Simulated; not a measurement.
The system is ScAl3.

```xyz
4
Lattice="4.0878 0.0000 0.0000 0.0000 4.0878 0.0000 0.0000 0.0000 4.0878" Properties=species:S:1:pos:R:3 pbc="T T T"
Sc    0.0000    0.0000    0.0000
Al    2.0439    2.0439    0.0000
Al    0.0000    2.0439    2.0439
Al    2.0439    0.0000    2.0439
```

The cell is a database's computed one.

Base run:

- Program: an electronic-structure code
- Functional: r2SCAN
- Potentials or basis: all-electron LAPW, scalar-relativistic
- Cutoff: 164 eV (chosen from the basis error)
- Basis error allowed: 0.002 eV/atom
- k mesh: 7 × 7 × 7
- Occupations: fermi-dirac, width 0.05 eV
- Spin: no spin polarisation

Its results: pressure -0.1 GPa.

After a change of settings the same cell gave: pressure 1.1 GPa. Which change was it?
A. functional from r2SCAN to PBE
B. functional from r2SCAN to LDA
C. functional from r2SCAN to PBEsol

A.

Run times: 4 timed runs behind this (inputs of 4 atoms) needed 22 to 36 s of wall time each, on 2 threads of Intel Xeon at 2.5 GHz (Skylake/Cascade Lake). The hosts were shared with other jobs. The program was a development build.
